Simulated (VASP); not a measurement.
Wanted: the native input for a VASP 6.6.1 run.

```
Task                   : relaxation of cell and atoms
Functional             : PBE
Potentials or basis    : VASP PAW PBE potentials, release 64 (Gd, N)
Cutoff                 : 600 eV
k mesh                 : 14 × 14 × 14
Occupations            : methfessel-paxton, width 0.1 eV
Spin                   : collinear spin, ferromagnetic start
Starting moments       : [7.0, 0.0] μB
Further INCAR settings : ALGO = Normal; EDIFF = 1e-06; AMIX = 0.2; BMIX = 0.0001; IBRION = 2; EDIFFG = -0.01; NSW = 90; ISIF = 3
```

The structure of GdN lies in POSCAR:

```
GdN
1.0
    0.0000000000      2.4995000000      2.4995000000
    2.4995000000      0.0000000000      2.4995000000
    2.4995000000      2.4995000000      0.0000000000
Gd N
1 1
Direct
    0.0000000000      0.0000000000      0.0000000000
    0.5000000000      0.5000000000      0.5000000000
```

These files were run (other wordings do the same):

INCAR

```
ALGO = Normal
AMIX = 0.2
AMIX_MAG = 0.8
BMIX = 1E-4
BMIX_MAG = 1E-4
EDIFF = 1E-6
EDIFFG = -0.01
ENCUT = 600
GGA = PE
IBRION = 2
ISIF = 3
ISMEAR = 1
ISPIN = 2
KPAR = 4
LASPH = T
LCHARG = F
LMAXMIX = 6
LORBIT = 11
LREAL = F
LWAVE = F
MAGMOM = 7 0
NELM = 150
NSW = 90
PREC = Accurate
SIGMA = 0.1
```

KPOINTS

```
k-points
0
Gamma
  14 14 14
```

Potentials or basis: VASP PAW PBE potentials, release 64 (Gd, N).

Command:

```bash
$ cat potpaw_PBE.64/Gd/POTCAR potpaw_PBE.64/N/POTCAR > POTCAR
$ mpirun -np 4 vasp_std > vasp.out
```

Results of the run:

```
Relaxed volume                                        : 15.46 Å³/atom
Relaxed cell                                          : a = 3.523 Å, b = 3.523 Å, c = 3.523 Å, α = 60.00°, β = 60.00°, γ = 60.00°
Space group after relaxing (to 0.05 Å)                : Fm-3m (No. 225)
Energy gained by relaxing                             : 0.6 meV/atom
Ionic steps                                           : 8
Pressure after relaxing                               : 0.1 GPa
Band gap on the k mesh                                : none (metal or under the smearing width)
Net moment                                            : 7.00 μB per cell
Site moments                                          : Gd +6.80; N -0.09 μB
Valence electrons inside the program's atomic spheres : Gd 15.23; N 3.62
```

Caveat: spin-orbit coupling is left out, which moves the levels of the heavy elements; a cell with one magnetic atom can't hold antiferromagnetic order, which such compounds often take; without U or exact exchange the f levels are misplaced, which can shift volumes.

Wall time 2.4 min on 4 MPI ranks on Intel(R) Xeon(R) 6975P-C (Granite Rapids), with other jobs on the host, peak memory 0.28 GiB a rank.
